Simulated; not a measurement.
# InP (P6_3mc): further runs, part 2 of 2

Earlier steps stand in the parts before.

**4. Born charges, PBE**

File input.yaml:

```yaml
crystal:
  lattice:
    - [4.1681106533, 0.0, 0.0]
    - [-2.0840553266, 3.6096897115, 0.0]
    - [0.0, 0.0, 6.83999007]
  atoms:
    - { symbol: In, position: [0.3333333333, 0.6666666667, 0.00019625] }
    - { symbol: In, position: [0.6666666667, 0.3333333333, 0.50019625] }
    - { symbol: P, position: [0.3333333333, 0.6666666667, 0.37480475] }
    - { symbol: P, position: [0.6666666667, 0.3333333333, 0.87480475] }
hamiltonian:
  xc: pbe
  pseudopotentials: { kind: paw }
kpoints:
  mp_grid: { grid: [7, 7, 4] }
scf:
  occupations: { method: fixed }
output:
  eigenvalues: true
dielectric:
  method: response
```

Potentials or basis: built-in PAW.

The run is started by

```
$ dft run input.yaml --threads 2 --pin off --max-ram 5120MiB --backend cpu --events-out ev --progress --plain --runs-dir out
```

The log of the run:

```text
Warning: RAYON_NUM_THREADS=2 ignored (pool sized by the plan → 2); use --threads N
Engine: dft, aarch64-unknown-linux-gnu
Pseudopotentials: kind: paw
Pseudopotential: In, paw, valence charge 13, recommended cutoff 420 eV (normal), In.paw
Pseudopotential: P, paw, valence charge 5, recommended cutoff 420 eV (normal), P.paw
Functional definition: PBE
  parameter kappa = 0.804
  parameter beta = 0.06672455060314922
  exchange = pbe_x(kappa = kappa, mu = beta*pi^2/3)
  correlation = pbe_c(beta = beta)
Crystal: 4 atoms, lattice volume = 102.912 Å³
Basis set: ecut = 420 eV, 1985 PW (Γ), exchange–correlation on 60×60×96 points (8 copies of the dense FFT grid, shifted against one another)
Bands: 22, of which v1, the nominal top of the filled ones, is band 18 counted from 1 (17 counted from 0)
Symmetry: 12 space group operations
k-points: 60 of 196 (irreducible under 2 space group operations, time reversal used)
Non-local potential: In, projectors of the file, l = 0: 2, l = 1: 2, l = 2: 2, l = 3: 2
Non-local potential: P, projectors of the file, l = 0: 2, l = 1: 2, l = 2: 2
PAW form: soft (Blöchl's): semilocal exchange-correlation on the pseudo side does not see the compensation charge
PAW one-centre angular grid: In, 590 points (default); XC on 64 Gauss nodes
PAW one-centre angular grid: P, 110 points (default); XC on 64 Gauss nodes
Initial density: superposition of atomic densities (neutral atoms: chi_scale 0, normalization atom), corrected by the library's trained network
Initial wavefunctions: pseudopotential atomic-orbital guess
Functional: x = pbe(κ = 0.804, μ = 0.2195149727645171), c = pbe(β = 0.06672455060314922)
SCF iter   1: F=—  HF=-12707.980832 eV  |F-HF|=—  |Δ(HF+E_count)|=         —  Δρ=1.81e-3  dr2=7.09e-3  ethr=1.77e-3  ⟨swp⟩=5.5  Hψ=5957  notcnv=0  defer=116
preconditioner: auto → Resta (q_TF=auto, 2.290 Å⁻¹)  ε∞=3.8  [insulator: Δε(μ)=0.642 eV  Ē_g=13.235 eV  n_scr=22 (ndim 8)  ℏωp=22.0 eV  f_vac=0.034  ε∞_Penn≈3.8]
SCF iter   2: F=—  HF=-12707.974952 eV  |F-HF|=—  |Δ(HF+E_count)|=   5.88e-3  Δρ=8.97e-4  dr2=1.06e-3  ethr=1.97e-5  ⟨swp⟩=2.7  Hψ=3090  notcnv=0  defer=120
SCF iter   3: F=—  HF=-12707.974803 eV  |F-HF|=—  |Δ(HF+E_count)|=   1.49e-4  Δρ=2.83e-4  dr2=1.59e-4  ethr=2.94e-6  ⟨swp⟩=3.0  Hψ=2537  notcnv=0  defer=120
SCF iter   4: F=—  HF=-12707.974857 eV  |F-HF|=—  |Δ(HF+E_count)|=   5.40e-5  Δρ=1.31e-4  dr2=2.43e-5  ethr=4.40e-7  ⟨swp⟩=2.0  Hψ=1681  notcnv=0  defer=116
SCF iter   5: F=—  HF=-12707.974883 eV  |F-HF|=—  |Δ(HF+E_count)|=   2.68e-5  Δρ=2.42e-5  dr2=7.18e-7  ethr=6.74e-8  ⟨swp⟩=3.0  Hψ=2711  notcnv=0  defer=110
SCF iter   6: F=—  HF=-12707.974883 eV  |F-HF|=—  |Δ(HF+E_count)|=   1.82e-7  Δρ=4.73e-6  dr2=2.92e-8  ethr=1.99e-9  ⟨swp⟩=2.1  Hψ=2406  notcnv=0  defer=108
SCF iter   7: F=—  HF=-12707.974884 eV  |F-HF|=—  |Δ(HF+E_count)|=   9.73e-8  Δρ=1.37e-6  dr2=2.02e-9  ethr=8.11e-11  ⟨swp⟩=2.4  Hψ=2442  notcnv=0  defer=106
SCF iter   8: F=-12707.974884 eV  HF=-12707.974884 eV  |F-HF|=2.91e-11  |Δ(HF+E_count)|=   2.62e-9  Δρ=2.30e-7  dr2=5.95e-11  ethr=1.00e-12  ⟨swp⟩=7.0  Hψ=7014  notcnv=0
SCF 1 converged in 8 iterations: F = -12707.974884 eV  dr2 = 5.95e-11
NSCF: frozen V_eff on 6 k-points
DFPT response loops at Γ: preconditioner auto → Resta (q_TF=auto, 2.290 Å⁻¹)  ε∞=9.6 (no band partly filled); β = 1.00, the filter's whole step (`scf.mixing.beta` (0.50) is not read by the response loops at its default; to damp them type it under 1.00, their step now; it binds the ground state too); Broyden in place of MSR1
── the response to a field inside a basis, on 14×14×8 k-points: an SCF that follows is theirs, and a resumed run solves both again ──
Bands: 19, of which v1, the nominal top of the filled ones, is band 18 counted from 1 (17 counted from 0)
k-points: 224
Initial density: handed on by an earlier stage of this run
Initial wavefunctions: pseudopotential atomic-orbital guess (no wavefunctions were taken with the density)
Eigensolver: Dense (224 Hₖ)
SCF iter   1: F=—  HF=-12707.969611 eV  |F-HF|=—  |Δ(HF+E_count)|=         —  Δρ=1.13e-4  dr2=1.38e-5  ethr=1.00e-1
preconditioner: auto → Resta (q_TF=auto, 2.290 Å⁻¹)  ε∞=4.3  [insulator: Δε(μ)=0.724 eV  Ē_g=12.177 eV  n_scr=22 (ndim 8)  ℏωp=22.0 eV  f_vac=0.030  ε∞_Penn≈4.3]
SCF iter   2: F=—  HF=-12707.969612 eV  |F-HF|=—  |Δ(HF+E_count)|=   3.75e-7  Δρ=6.19e-5  dr2=3.50e-6  ethr=3.84e-8
SCF iter   3: F=—  HF=-12707.969613 eV  |F-HF|=—  |Δ(HF+E_count)|=   1.15e-6  Δρ=1.28e-5  dr2=2.27e-7  ethr=9.71e-9
SCF iter   4: F=-12707.969613 eV  HF=-12707.969613 eV  |F-HF|=2.99e-8  |Δ(HF+E_count)|=   1.48e-7  Δρ=3.50e-6  dr2=2.38e-8  ethr=6.30e-10
SCF 1 converged in 4 iterations: F = -12707.969613 eV  dr2 = 2.38e-8
DFPT response loops at Γ: preconditioner auto → Resta (q_TF=auto, 2.290 Å⁻¹)  ε∞=9.1 (no band partly filled); β = 1.00, the filter's whole step (`scf.mixing.beta` (0.50) is not read by the response loops at its default; to damp them type it under 1.00, their step now; it binds the ground state too); Broyden in place of MSR1
WARN: field response: inside a basis, on 14×14×8 points, no mesh in reach settles it: take ε∞, Z* and everything formed from them with what they may err, as stated (eps_inf_uncertainty, zstar_uncertainty_e), and compare with field_mesh: kpoints on a denser kpoints.mp_grid
SCF converged after 8 iterations
Free energy (F): -12707.974884 eV
Harris-Foulkes:  -12707.974884 eV  (|F-HF|=2.91e-11)
Internal energy: -12707.974884 eV  (E = F + TS)
E sigma→0 (E₀):  -12707.974884 eV
Fermi energy:    6.763736 eV
--- Per-component energies (eV) ---
  E_band       = -112.304959
  E_kinetic    = 626.228616
  E_local      = -2828.019256  (includes V_loc(G=0)·N_el)
  E_nonlocal   = 802.852970
  E_hartree    = 1115.290330
  E_xc         = -552.757458
  E_vxc        = -319.154964  (∫ρ·V_xc dr)
  E_paw        = -9450.479188  (= ΣΔE_a)
  E_vpaw       = -624.792786  (= ΣTr[D̂ρ^β])
  E_aug_tail   = 0.000058  (compensation charges beyond the density's cutoff)
  E_ewald      = -2421.090957
  E_smearing   = -0.000000  (= −TS)
  E_closure    = 0.000000  (closes the sum)
  Σ components = -12707.974884   (vs F -12707.974884, Δ=0.00e0)
--- Band table (eV; the first three rows and the last of 60) ---
  k-point 0: bands = ["-7.5363", "-7.4252", "-7.4189", "-7.4189", "-7.3979", "-7.3979", "-7.2994", "-7.2994", "-7.2677", "-7.2677", "-4.6559", "-2.9956", "1.1010", "5.7614", "5.7614", "6.6606", "6.7637", "6.7637", "7.4206", "7.9623", "10.7190", "10.7190"]
  k-point 1: bands = ["-7.5204", "-7.4419", "-7.4166", "-7.4166", "-7.4017", "-7.4017", "-7.2941", "-7.2941", "-7.2717", "-7.2717", "-4.4847", "-3.3603", "1.7737", "5.1383", "5.8858", "5.8858", "6.5883", "6.5883", "8.1219", "8.5101", "10.8747", "10.8747"]
  k-point 2: bands = ["-7.4815", "-7.4815", "-7.4098", "-7.4098", "-7.4098", "-7.4098", "-7.2822", "-7.2822", "-7.2822", "-7.2822", "-4.0041", "-4.0041", "3.3049", "3.3049", "6.2125", "6.2125", "6.2125", "6.2125", "8.5295", "8.5295", "11.3081", "11.3081"]
  k-point 59: bands = ["-7.5689", "-7.5303", "-7.3869", "-7.3824", "-7.3589", "-7.3543", "-7.3049", "-7.2949", "-7.2788", "-7.2647", "-3.2991", "-2.5328", "1.3078", "2.2747", "3.8273", "4.2665", "5.1259", "5.5619", "9.0858", "9.8968", "10.6814", "11.1420"]
--- Dielectric response (ions clamped): 3 representative field directions + reference, inside a basis on a mesh of 1568 k-points (Σ response iterations 12) ---
  ε∞ (high-frequency dielectric tensor):
       10.608973    -0.000000    -0.000000
       -0.000000    10.608973     0.000000
       -0.000000    -0.000000    10.923296
  Born effective charges Z* (e; rows j = field, columns β = displacement):
    site 0:
         2.42152   -0.00000    0.00000
        -0.00000    2.42152   -0.00000
         0.00000   -0.00000    2.63463
    site 1:
         2.42152   -0.00000   -0.00000
        -0.00000    2.42152    0.00000
        -0.00000   -0.00000    2.63463
    site 2:
        -2.42152    0.00000   -0.00000
         0.00000   -2.42152    0.00000
        -0.00000    0.00000   -2.63463
    site 3:
        -2.42152    0.00000    0.00000
         0.00000   -2.42152   -0.00000
         0.00000    0.00000   -2.63463
  Z* charge neutrality: 4.400e-2 e pre-enforcement
  solved inside a basis spanned on kpoints, on 14×14×8 k-points transformed towards the longest dipole, which do not settle them: ε∞ is read to err by 3.6e-1, Z* by 3.1e-1 e (field_mesh: kpoints solves on kpoints); Z* is corrected for what the basis lacks
```

Wall time 2.2 min (2 threads of Arm Neoverse V1, shared host); peak memory 1.6 GiB.

Results:

* Free energy: -12707.9749 eV
* Band gap on the k mesh: 0.66 eV, direct

Caveat: odd divisions of the mesh miss points on the zone boundary, where band edges often lie, so the gap on the mesh can be too wide; spin-orbit coupling is left out, which moves the levels of the heavy elements.

**5. Elastic constants, PBEsol**

Edit input.yaml of step 4 so:

```diff
@@ -11,6 +11,6 @@
 hamiltonian:
-  xc: pbe
+  xc: pbesol
   pseudopotentials: { kind: paw }
 kpoints:
-  mp_grid: { grid: [7, 7, 4] }
+  mp_grid: { grid: [6, 6, 4] }
 scf:
@@ -18,4 +18,6 @@
 output:
-  eigenvalues: true
-dielectric:
-  method: response
+  forces: true
+  stress: true
+elastic:
+  mode: relaxed_ion
+  stencil: two_point
```

The run is started by

```
$ dft run input.yaml --threads 2 --pin off --max-ram 5120MiB --backend cpu --events-out ev --progress --plain --runs-dir out
```

Run time: 1.8 min. Hardware: 2 threads of Arm Neoverse V1, shared host; peak memory 0.4 GiB.

It converged, with:

```yaml
Free_energy: -12531.6975 eV
Pressure: -0.9 GPa
Band_gap_on_the_k_mesh: 0.56 eV, direct
Voigt_bulk_modulus: 63 GPa
```

Stress tensor (GPa, compression positive):
```
-0.86  0.00  0.00
 0.00 -0.86  0.00
 0.00  0.00 -0.94
```

Levels at points of the mesh, in eV from the valence-band top:
```
             k point  band 14  band 15  band 16  band 17  band 18  band 19  band 20  band 21  band 22
  (0.00, 0.00, 0.00)    -1.02    -1.02    -0.11     0.00     0.00     0.56     1.09     3.87     3.87
 (0.00, 0.00, -0.50)    -3.51    -0.56    -0.56    -0.56    -0.56     1.67     1.67     4.47     4.47
 (0.00, -0.50, 0.00)    -4.89    -3.47    -2.31    -1.95    -0.99     1.75     2.43     3.58     4.69
(0.00, -0.50, -0.50)    -5.70    -1.80    -1.80    -1.74    -1.74     1.66     1.66     3.21     3.21
```

Elastic tensor in Voigt notation (GPa, in the Cartesian axes of the cell as first typed):
```
109  45  33   0   0   0
 45 109  33   0   0   0
 33  33 125   0   0   0
  0   0   0  26   0   0
  0   0   0   0  26   0
  0   0   0   0   0  32
```

Caveat: spin-orbit coupling is left out, which moves the levels of the heavy elements; the PAW data sets come from PBE, with cores solved anew for the run's functional, which leaves a small shift of forces and pressure.

**6. The runs side by side**

```csv
task,level,k mesh,smearing,points for each segment of the path,atoms under strain,gap on the mesh (eV),pressure (GPa)
band structure,LDA,7 × 7 × 4,fermi-dirac 0.05 eV,14,-,0.42,-2.6
band structure,PBE,7 × 7 × 4,fermi-dirac 0.05 eV,14,-,0.66,1.7
Born charges,PBE,7 × 7 × 4,fixed,-,-,0.66,-
elastic constants,PBEsol,6 × 6 × 4,fixed,-,relaxed,0.56,-0.9
```

Alike in all rows: potentials or basis built-in PAW; no spin polarisation; cell as given; cutoff (eV) 420.

On the cell as given the gap runs from 0.42 eV (LDA) to 0.66 eV (PBE); the meshes differ, which moves gaps too. The pressure there spans -2.6 GPa (LDA) to 1.7 GPa (PBE); a positive pressure means that this level wants a larger cell, a negative one a smaller.

Caveats: spin-orbit coupling is left out, which moves the levels of the heavy elements; the PAW data sets come from PBE, with cores solved anew for the run's functional, which leaves a small shift of forces and pressure (some runs); odd divisions of the mesh miss points on the zone boundary, where band edges often lie, so the gap on the mesh can be too wide (some runs).

Absolute energies hang on the potentials; compare differences alone.
